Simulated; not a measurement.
# Sn: the effect of target pressure

Crystal: Sn.

```
CELL_PARAMETERS angstrom
-2.94014 2.94014 1.59930
2.94014 -2.94014 1.59930
2.94014 2.94014 -1.59930
ATOMIC_POSITIONS crystal
Sn 0.00000 0.00000 0.00000
Sn 0.75000 0.25000 0.50000
```

Alike in all runs:

* Program: an electronic-structure code
* Task: relaxation of cell and atoms
* Functional: PBEsol
* Potentials or basis: built-in PAW
* Cutoff: 420 eV (not typed: the program's choice for these potentials)
* k mesh: 9 × 9 × 9
* Occupations: fermi-dirac, width 0.05 eV
* Spin: no spin polarisation

Each run relaxes the cell or the atoms first.

```tsv
target pressure	relaxed volume (Å³/atom)
0 GPa	26.89
2 GPa	26.00
5 GPa	?
10 GPa	23.58
20 GPa	21.71
30 GPa	20.39
```

**Question.** What does the run with target pressure 5 GPa give?

**Answer.** Relaxed volume 24.94 Å³/atom.

Worked out: In Murnaghan's law V^(-B') rises as a straight line in P. The other rows fit best with B' = 4.2, V0 = 26.87 Å³/atom and B0 = 58 GPa, which gives 24.96 Å³/atom at 5 GPa, against the run's 24.94.

Caveats: the plane-wave basis is chosen anew once the cell has moved, so the energies of steps on either side of that aren't comparable; the PAW data sets come from PBE, with cores solved anew for the run's functional, which leaves a small shift of forces and pressure; the volume moved by over 15 % (some runs).

Runs at the PBE level aren't shown here.

Run times: 6 timed runs behind this (PBEsol cell relaxation; inputs of 2 atoms) took 8.4 to 17 s of wall time each (median 10 s), on 2 threads of Intel Xeon 6975P-C (Granite Rapids). Launch command: `dft run input.yaml --threads 2 --pin off --max-ram 5632MiB --backend cpu --events-out ev --progress --plain --runs-dir out`. The hosts were shared, and the program was a development build.
